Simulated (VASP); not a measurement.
## InGa3N4: single point with PBE

Crystal: InGa3N4.

```xyz
8
Lattice="3.3056 0.0000 0.0000 -1.6528 2.8627 0.0000 0.0000 0.0000 10.8252" Properties=species:S:1:pos:R:3 pbc="T T T"
In    0.0000    0.0000   10.8093
Ga    1.6528    0.9542    2.8090
Ga    1.6528    0.9542    7.9891
Ga    0.0000    0.0000    5.3934
N     1.6528    0.9542    0.8656
N     1.6528    0.9542    6.0184
N     0.0000    0.0000    3.4255
N     0.0000    0.0000    8.6079
```

The cell comes from a database or a generator and needn't be the stable form of this composition.

```
Program                : VASP 6.6.1
Task                   : single point
Functional             : PBE
Potentials or basis    : VASP PAW PBE potentials, release 64 (In_d, Ga_d, N)
Cutoff                 : 520 eV
k mesh                 : 6 × 6 × 2
Occupations            : gaussian, width 0.1 eV
Spin                   : no spin polarisation
Dipole correction      : no
Further INCAR settings : ALGO = Normal; EDIFF = 1e-07; NBANDS = 46
```

* Pressure: 0.0 GPa
* Largest force: 0.057 eV/Å
* Band gap on the k mesh: 0.57 eV, direct

Forces in eV/Å, atoms in the order of the input:
```
In   0.000  0.000  0.006
Ga   0.000  0.000 -0.044
Ga   0.000  0.000 -0.021
Ga   0.000  0.000  0.044
N    0.000  0.000 -0.057
N    0.000  0.000 -0.012
N    0.000  0.000  0.032
N    0.000  0.000  0.052
```

Stress tensor (GPa, compression positive):
```
-0.04  0.00  0.00
 0.00 -0.04  0.00
 0.00  0.00  0.12
```

Levels at points of the mesh, in eV from the valence-band top:
| k point | band 33 | band 34 | band 35 | band 36 | band 37 | band 38 | band 39 | band 40 |
| --- | --- | --- | --- | --- | --- | --- | --- | --- |
| (0.00, 0.00, 0.00) | -0.70 | -0.42 | 0.00 | 0.00 | 0.57 | 2.96 | 3.20 | 3.39 |
| (0.50, 0.00, 0.00) | -2.16 | -1.95 | -1.85 | -0.98 | 3.38 | 3.66 | 4.43 | 4.59 |
| (0.00, 0.00, 0.50) | -0.62 | -0.62 | -0.02 | -0.02 | 1.64 | 2.21 | 3.16 | 3.58 |
| (0.50, 0.00, 0.50) | -1.92 | -1.79 | -1.61 | -1.07 | 3.30 | 3.51 | 4.23 | 4.71 |

It took 110 s on 1 thread of Intel(R) Xeon(R) Platinum 8559C (Emerald Rapids), on a shared host, peak memory 0.25 GiB.

Caveat: spin-orbit coupling is left out, which moves the levels of the heavy elements.
